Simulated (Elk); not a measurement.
# HfB (Fm-3m) in Elk: reference runs

Reference runs on HfB: the cell as given and a disturbed copy.

Program: Elk 11.2.3 (patched build). These are calculated values, not measurements. Logs are shortened: lines on timing, memory, paths and dates and some standing lists are left out, and cuts for length are marked.

## Step 1: The structure

Symmetry: Fm-3m, No. 225, cubic system. The conventional cell has a = 4.620 Å, b = 4.620 Å, c = 4.620 Å, α = 90.00°, β = 90.00°, γ = 90.00°. Hf (site symmetry m-3m) has 6 B at 2.31 Å as nearest neighbours. B (site symmetry m-3m) is surrounded by 6 Hf at 2.31 Å.

## Step 2: Single point, PBEsol

elk.in

```
tasks
  0
  33
  43
  53

xctype
  22

rgkmax
  10.0

gmaxvr
  20.0

lmaxapw
  10

lmaxo
  8

nrmtscf
  1.5

nxlo
  2

lorbcnd
  .true.

nempty
  8

epspot
  1e-06

epsengy
  1e-05

maxscl
  120

stype
  3

swidth
  0.001837466

tforce
  .true.

plot3d
  0 0 0
  1 0 0
  0 1 0
  0 0 1
  17 17 17

tshift
  .false.

sppath
  './'

avec
  0.00000000000 4.36526734789 4.36526734789
  4.36526734789 0.00000000000 4.36526734789
  4.36526734789 4.36526734789 0.00000000000

atoms
  2
  'Hf.in'
  1
  0.5000000000 0.5000000000 0.5000000000   0.000 0.000 0.000
  'B.in'
  1
  0.0000000000 0.0000000000 0.0000000000   0.000 0.000 0.000

ngridk
  10 10 10
```

Hf.in

```
 'Hf'                                       : spsymb
 'hafnium'                                  : spname
  -72.0000                                  : spzn
   325367.3659                              : spmass
  0.235702E-06    2.4800    52.7922    700    : rminsp, rmt, rmaxsp, nrmt
  21                                        : nstsp
   1   0   1   2.00000  T                   : nsp, lsp, ksp, occsp, spcore
   2   0   1   2.00000  T
   2   1   1   2.00000  T
   2   1   2   4.00000  T
   3   0   1   2.00000  T
   3   1   1   2.00000  T
   3   1   2   4.00000  T
   3   2   2   4.00000  T
   3   2   3   6.00000  T
   4   0   1   2.00000  T
   4   1   1   2.00000  T
   4   1   2   4.00000  T
   4   2   2   4.00000  T
   4   2   3   6.00000  T
   4   3   3   6.00000  F
   4   3   4   8.00000  F
   5   0   1   2.00000  F
   5   1   1   2.00000  F
   5   1   2   4.00000  F
   5   2   2   2.00000  F
   6   0   1   2.00000  F
   1                                        : apword
    0.1500   0  F                           : apwe0, apwdm, apwve
   0                                        : nlx
   7                                        : nlorb
   0   2                                    : lorbl, lorbord
    0.1500   0  F                           : lorbe0, lorbdm, lorbve
    0.1500   1  F
   1   2                                    : lorbl, lorbord
    0.1500   0  F                           : lorbe0, lorbdm, lorbve
    0.1500   1  F
   2   2                                    : lorbl, lorbord
    0.1500   0  F                           : lorbe0, lorbdm, lorbve
    0.1500   1  F
   3   2                                    : lorbl, lorbord
    0.1500   0  F                           : lorbe0, lorbdm, lorbve
    0.1500   1  F
   3   2                                    : lorbl, lorbord
    0.1500   0  F                           : lorbe0, lorbdm, lorbve
   -0.5852   0  T
   0   2                                    : lorbl, lorbord
    0.1500   0  F                           : lorbe0, lorbdm, lorbve
   -2.4529   0  T
   1   2                                    : lorbl, lorbord
    0.1500   0  F                           : lorbe0, lorbdm, lorbve
   -1.2221   0  T
```

B.in

```
 'B'                                        : spsymb
 'boron'                                    : spname
  -5.00000                                  : spzn
   19707.24742                              : spmass
  0.894427E-06    1.5900    45.4840    300    : rminsp, rmt, rmaxsp, nrmt
   3                                        : nstsp
   1   0   1   2.00000  T                   : nsp, lsp, ksp, occsp, spcore
   2   0   1   2.00000  F
   2   1   1   1.00000  F
   1                                        : apword
    0.1500   0  F                           : apwe0, apwdm, apwve
   0                                        : nlx
   2                                        : nlorb
   0   2                                    : lorbl, lorbord
    0.1500   0  F                           : lorbe0, lorbdm, lorbve
    0.1500   1  F
   1   2                                    : lorbl, lorbord
    0.1500   0  F                           : lorbe0, lorbdm, lorbve
    0.1500   1  F
```

Potentials or basis: APW+lo converged.

Started as:

```bash
OMP_NUM_THREADS=2 elk
```

INFO.OUT:

```text
┌─────────────────────────┐
│ Elk code version 11.2.3 │
└─────────────────────────┘

All units are atomic (Hartree, Bohr, etc.)

┌─────────────────────────────────────────────────┐
│ Ground-state run starting from atomic densities │
└─────────────────────────────────────────────────┘

Lattice vectors :
   0.000000000       4.365267348       4.365267348
   4.365267348       0.000000000       4.365267348
   4.365267348       4.365267348       0.000000000

Reciprocal lattice vectors :
 -0.7196793239      0.7196793239      0.7196793239
  0.7196793239     -0.7196793239      0.7196793239
  0.7196793239      0.7196793239     -0.7196793239

Unit cell volume      :    166.3652192
Brillouin zone volume :    1.490998026

Muffin-tin inner radius fraction :   0.1000000000E-01

Nuclei treated as point charges

Species : 1 (Hf)
 parameters loaded from : Hf.in
 name : hafnium
 nuclear charge    :   -72.00000000
 electronic charge :    72.00000000
 atomic mass :    325367.3659
 muffin-tin radius :    2.480000000
 number of radial points in muffin-tin :   1049
 inner part over the whole radius :   0.9871890292E-02
 number on inner part of muffin-tin    :    757
 approximate nuclear radius :   0.1000320365E-03
 number of mesh points to nuclear radius :    409
 atomic positions (lattice), magnetic fields (Cartesian) :
  1 :   0.50000000  0.50000000  0.50000000    0.00000000  0.00000000  0.00000000

Species : 2 (B)
 parameters loaded from : B.in
 name : boron
 nuclear charge    :   -5.000000000
 electronic charge :    5.000000000
 atomic mass :    19707.24742
 muffin-tin radius :    1.590000000
 number of radial points in muffin-tin :    449
 inner part over the whole radius :   0.9815053285E-02
 number on inner part of muffin-tin    :    309
 approximate nuclear radius :   0.4534157419E-04
 number of mesh points to nuclear radius :    132
 atomic positions (lattice), magnetic fields (Cartesian) :
  1 :   0.00000000  0.00000000  0.00000000    0.00000000  0.00000000  0.00000000

Total number of atoms per unit cell :    2
Total muffin-tin volume :    80.72917550
 ratio of muffin-tin to unit cell volume :   0.4852527224

Spin treatment :
 spin-unpolarised

Number of Bravais lattice symmetries :   48
Number of crystal symmetries         :   48
[... 91 lines left out ...]
 valence                     :    29.00000000
 interstitial                :    3.511793042
 muffin-tins (core leakage)
  species : 1 (Hf)
   atom 1                    :    69.60256617     (  0.3211314073E-05)
  species : 2 (B)
   atom 1                    :    3.885640791     (  0.3014835595E-03)
 total in muffin-tins        :    73.48820696
 total calculated charge     :    76.99964174
 total charge                :    77.00000000
 error                       :   0.3582573703E-03

┌─────────────────┐
│ Loop number : 2 │
└─────────────────┘

Energies :
 Fermi                       :     0.24202195452943
 sum of occupied eigenvalues :     -9235.7785809208
 electron kinetic            :      16899.288167480
 core electron kinetic       :      16363.326307555
 Coulomb                     :     -31709.481835385
 Coulomb potential           :     -25738.355231504
 nuclear-nuclear             :     -1412.6943583924
 electron-nuclear            :     -34878.790444421
 Madelung                    :     -18840.304219633
 xc potential                :     -396.71151689683
 exchange                    :     -303.99309814345
 correlation                 :     -5.0588719869453
 electron entropic           :    -0.21735301661832E-03
 total energy                :     -15119.245855388
[... 9 lines left out ...]
Charges :
 core                        :    48.00000000
 valence                     :    29.00000000
 interstitial                :    3.511625635
 muffin-tins (core leakage)
  species : 1 (Hf)
   atom 1                    :    69.61059944     (  0.3201830317E-05)
  species : 2 (B)
   atom 1                    :    3.877774924     (  0.3017605227E-03)
 total in muffin-tins        :    73.48837436
 total calculated charge     :    76.99964281
 total charge                :    77.00000000
 error                       :   0.3571885361E-03

RMS change in Kohn-Sham potential (target) :    2.370027550     (  0.1000000000E-05)
Absolute change in total energy (target)   :   0.6405152484     (  0.1000000000E-04)

[... 14 loops left out; their totals and residuals stand in TOTENERGY.OUT and RMSDVS.OUT ...]

┌──────────────────┐
│ Loop number : 17 │
└──────────────────┘

Energies :
 Fermi                       :     0.42611145104300
 sum of occupied eigenvalues :     -9228.7692574156
 electron kinetic            :      16907.424885301
 core electron kinetic       :      16364.441568326
 Coulomb                     :     -31716.089773607
 Coulomb potential           :     -25728.845503656
 nuclear-nuclear             :     -1412.6943583924
 electron-nuclear            :     -34901.441270480
 Madelung                    :     -18851.667021780
 xc potential                :     -407.34863906088
 exchange                    :     -304.30673897405
 correlation                 :     -5.0703582387973
 electron entropic           :    -0.37819763409783E-03
 total energy                :     -15118.042363717
[... 9 lines left out ...]
Charges :
 core                        :    48.00000000
 valence                     :    29.00000000
 interstitial                :    3.495366273
 muffin-tins (core leakage)
  species : 1 (Hf)
   atom 1                    :    69.96132412     (  0.2932294215E-05)
  species : 2 (B)
   atom 1                    :    3.543309609     (  0.3069902321E-03)
 total in muffin-tins        :    73.50463373
 total calculated charge     :    76.99967521
 total charge                :    77.00000000
 error                       :   0.3247861211E-03

RMS change in Kohn-Sham potential (target) :   0.4670488861E-07 (  0.1000000000E-05)
Absolute change in total energy (target)   :   0.5056683221E-05 (  0.1000000000E-04)

Convergence targets achieved

┌──────────────────┐
│ Loop number : 18 │
└──────────────────┘

Energies :
 Fermi                       :     0.42611145237293
 sum of occupied eigenvalues :     -9228.7692577956
 electron kinetic            :      16907.424885864
 core electron kinetic       :      16364.441568648
 Coulomb                     :     -31716.089774252
 Coulomb potential           :     -25728.845503732
 nuclear-nuclear             :     -1412.6943583924
 electron-nuclear            :     -34901.441271686
 Madelung                    :     -18851.667022386
 xc potential                :     -407.34863992792
 exchange                    :     -304.30673899179
 correlation                 :     -5.0703582388724
 electron entropic           :    -0.37819763464982E-03
 total energy                :     -15118.042363816
[... 9 lines left out ...]
Charges :
 core                        :    48.00000000
 valence                     :    29.00000000
 interstitial                :    3.495366269
 muffin-tins (core leakage)
  species : 1 (Hf)
   atom 1                    :    69.96132412     (  0.2932294507E-05)
  species : 2 (B)
   atom 1                    :    3.543309609     (  0.3069902313E-03)
 total in muffin-tins        :    73.50463373
 total calculated charge     :    76.99967521
 total charge                :    77.00000000
 error                       :   0.3247861204E-03

┌──────────────────────────────┐
│ Self-consistent loop stopped │
└──────────────────────────────┘

Warning : core states of species 2 leak from the muffin-tin :   0.3069902313E-03

Wrote STATE.OUT

Warning : forces can be off the total's slope at a low rgkmax or by a GGA

Forces :
 species :    1 (Hf)
  atom :    1
   Hellmann-Feynman          :     0.00000000   -0.00000000   -0.00000000
   IBS                       :    -0.00000000    0.00000000    0.00000000
   total force               :     0.00000000    0.00000000    0.00000000
   total magnitude           :     0.00000000
 species :    2 (B)
  atom :    1
   Hellmann-Feynman          :    -0.00000000    0.00000000   -0.00000000
   IBS                       :     0.00000000   -0.00000000    0.00000000
   total force               :    -0.00000000   -0.00000000   -0.00000000
   total magnitude           :     0.00000000
```

Run time: 55 s. Hardware: 2 threads of Arm Neoverse V2, shared host; peak memory 0.16 GiB.

Results:

```
Free energy                          : -411382.8900 eV
Band gap on the k mesh               : none (metal or under the smearing width)
Density of states at the Fermi level : 1.26 states/eV per cell
```

Caveat: forces at this basis size can be off by some per cent; some core charge leaks from the spheres.

## Step 3: Single point, PBEsol (atoms moved at random, drawn with an rms of 0.05 Å)

elk.in

```
tasks
  0

xctype
  22

rgkmax
  8.0

gmaxvr
  14.0

lmaxapw
  10

lmaxo
  10

nrmtscf
  1.5

nempty
  8

epspot
  1e-06

epsengy
  1e-05

maxscl
  120

stype
  3

swidth
  0.001837466

tforce
  .true.

sppath
  './'

avec
  0.00000000000 4.36526734789 4.36526734789
  4.36526734789 0.00000000000 4.36526734789
  4.36526734789 4.36526734789 0.00000000000

atoms
  2
  'Hf.in'
  1
  0.4967940000 0.5114140000 0.5084570000   0.000 0.000 0.000
  'B.in'
  1
  -0.0096450000 -0.0053920000 -0.0071830000   0.000 0.000 0.000

ngridk
  10 10 10
```

Edit Hf.in of step 2 so:

```diff
@@ -4,3 +4,3 @@
    325367.3659                              : spmass
-  0.235702E-06    2.4800    52.7922    700    : rminsp, rmt, rmaxsp, nrmt
+  0.235702E-06    2.4000    52.7922    700    : rminsp, rmt, rmaxsp, nrmt
   21                                        : nstsp
```

Edit B.in of step 2 so:

```diff
@@ -4,3 +4,3 @@
    19707.24742                              : spmass
-  0.894427E-06    1.5900    45.4840    300    : rminsp, rmt, rmaxsp, nrmt
+  0.894427E-06    1.5400    45.4840    300    : rminsp, rmt, rmaxsp, nrmt
    3                                        : nstsp
```

Potentials or basis: APW+lo.

Started as:

```bash
OMP_NUM_THREADS=2 elk
```

INFO.OUT:

```text
┌─────────────────────────┐
│ Elk code version 11.2.3 │
└─────────────────────────┘

All units are atomic (Hartree, Bohr, etc.)

┌─────────────────────────────────────────────────┐
│ Ground-state run starting from atomic densities │
└─────────────────────────────────────────────────┘

Lattice vectors :
   0.000000000       4.365267348       4.365267348
   4.365267348       0.000000000       4.365267348
   4.365267348       4.365267348       0.000000000

Reciprocal lattice vectors :
 -0.7196793239      0.7196793239      0.7196793239
  0.7196793239     -0.7196793239      0.7196793239
  0.7196793239      0.7196793239     -0.7196793239

Unit cell volume      :    166.3652192
Brillouin zone volume :    1.490998026

Muffin-tin inner radius fraction :   0.1000000000E-01

Nuclei treated as point charges

Species : 1 (Hf)
 parameters loaded from : Hf.in
 name : hafnium
 nuclear charge    :   -72.00000000
 electronic charge :    72.00000000
 atomic mass :    325367.3659
 muffin-tin radius :    2.400000000
 number of radial points in muffin-tin :   1049
 inner part over the whole radius :   0.9962494079E-02
 number on inner part of muffin-tin    :    757
 approximate nuclear radius :   0.1000320365E-03
 number of mesh points to nuclear radius :    410
 atomic positions (lattice), magnetic fields (Cartesian) :
[... 206 lines left out ...]
 interstitial                :    3.862642502
 muffin-tins (core leakage)
  species : 1 (Hf)
   atom 1                    :    69.70703171     (  0.6301769552E-05)
  species : 2 (B)
   atom 1                    :    3.430325792     (  0.4315504183E-03)
 total in muffin-tins        :    73.13735750
 total calculated charge     :    76.99956335
 total charge                :    77.00000000
 error                       :   0.4366460761E-03

RMS change in Kohn-Sham potential (target) :   0.6220660579E-07 (  0.1000000000E-05)
Absolute change in total energy (target)   :   0.5039986718E-05 (  0.1000000000E-04)

Convergence targets achieved

┌──────────────────┐
│ Loop number : 18 │
└──────────────────┘

Energies :
 Fermi                       :     0.41674641420999
 sum of occupied eigenvalues :     -9229.6071248931
 electron kinetic            :      16907.420551785
 core electron kinetic       :      16364.449142135
 Coulomb                     :     -31716.081309194
 Coulomb potential           :     -25729.677732689
 nuclear-nuclear             :     -1412.5153397324
 electron-nuclear            :     -34901.739658559
 Madelung                    :     -18851.242442849
 xc potential                :     -407.34994398945
 exchange                    :     -304.30754939842
 correlation                 :     -5.0703453024497
 electron entropic           :    -0.31531447371616E-03
 total energy                :     -15118.038967424
[... 9 lines left out ...]
Charges :
 core                        :    48.00000000
 valence                     :    29.00000000
 interstitial                :    3.862642492
 muffin-tins (core leakage)
  species : 1 (Hf)
   atom 1                    :    69.70703171     (  0.6301770050E-05)
  species : 2 (B)
   atom 1                    :    3.430325795     (  0.4315504167E-03)
 total in muffin-tins        :    73.13735751
 total calculated charge     :    76.99956335
 total charge                :    77.00000000
 error                       :   0.4366460748E-03

┌──────────────────────────────┐
│ Self-consistent loop stopped │
└──────────────────────────────┘

Warning : core states of species 2 leak from the muffin-tin :   0.4315504167E-03

Warning : forces by one radial function for each l from d on (see nxlo)

Wrote STATE.OUT

Warning : forces can be off the total's slope at a low rgkmax or by a GGA

Forces :
 species :    1 (Hf)
  atom :    1
   Hellmann-Feynman          :    -0.10531198   -0.03524412   -0.14430607
   IBS                       :     0.08900579    0.02425960    0.13273215
   total force               :    -0.01630618   -0.01098452   -0.01157391
   total magnitude           :     0.02281462
 species :    2 (B)
  atom :    1
   Hellmann-Feynman          :     0.01276857    0.00855280    0.00900675
   IBS                       :     0.00353762    0.00243173    0.00256717
   total force               :     0.01630618    0.01098452    0.01157391
   total magnitude           :     0.02281462
```

stdout:

```text
┌─────────────────────────────────┐
│ Elk code version 11.2.3 started │
└─────────────────────────────────┘

Info(readinput): the functional depends on the density's gradient
 twice the muffin-tin radial points are taken where nrmtscf is not given

┌──────────────────┐
│ Current task : 0 │
└──────────────────┘

Info(findsymcrys): atomic basis shift (lattice) :
  0.5032060000      0.4885860000      0.4915430000
See GEOMETRY.OUT for new atomic positions

┌──────────────────┐
│ Elk code stopped │
└──────────────────┘
```

Run time: 10 min. Hardware: 2 threads of Arm Neoverse V2, shared host; peak memory 0.26 GiB.

Results:

```
Free energy                          : -411382.7976 eV
Largest force                        : 1.173 eV/Å
Band gap on the k mesh               : none (metal or under the smearing width)
Density of states at the Fermi level : 1.03 states/eV per cell
```

Forces in eV/Å, atoms in the order of the input:
```
Hf  -0.838 -0.565 -0.595
B    0.838  0.565  0.595
```

Levels at points of the mesh, in eV from the Fermi level:
| k point | band 12 | band 13 | band 14 | band 15 | band 16 | band 17 | band 18 | band 19 |
| --- | --- | --- | --- | --- | --- | --- | --- | --- |
| (0.00, 0.00, 0.00) | -9.55 | 1.88 | 2.00 | 2.07 | 3.45 | 3.66 | 4.37 | 4.73 |
| (0.50, 0.00, 0.00) | -5.06 | -3.97 | -1.39 | -1.36 | 6.45 | 6.46 | 7.53 | 8.41 |
| (0.00, 0.50, 0.00) | -5.07 | -3.96 | -1.40 | -1.37 | 6.45 | 6.47 | 7.53 | 8.43 |
| (0.50, 0.50, 0.00) | -6.71 | -1.26 | -0.91 | 2.39 | 2.56 | 6.27 | 7.86 | 7.87 |
| (0.00, 0.00, 0.50) | -5.06 | -3.96 | -1.40 | -1.37 | 6.45 | 6.46 | 7.53 | 8.43 |
| (0.50, 0.00, 0.50) | -6.71 | -1.26 | -0.91 | 2.39 | 2.57 | 6.27 | 7.86 | 7.87 |
| (0.00, 0.50, 0.50) | -6.71 | -1.23 | -0.90 | 2.41 | 2.52 | 6.25 | 7.86 | 7.86 |
| (0.50, 0.50, 0.50) | -5.11 | -3.92 | -1.43 | -1.43 | 6.47 | 6.49 | 7.57 | 8.54 |

Caveat: forces at this basis size can be off by some per cent; some core charge leaks from the spheres. Spin-orbit coupling is left out, which matters for the levels of Hf.
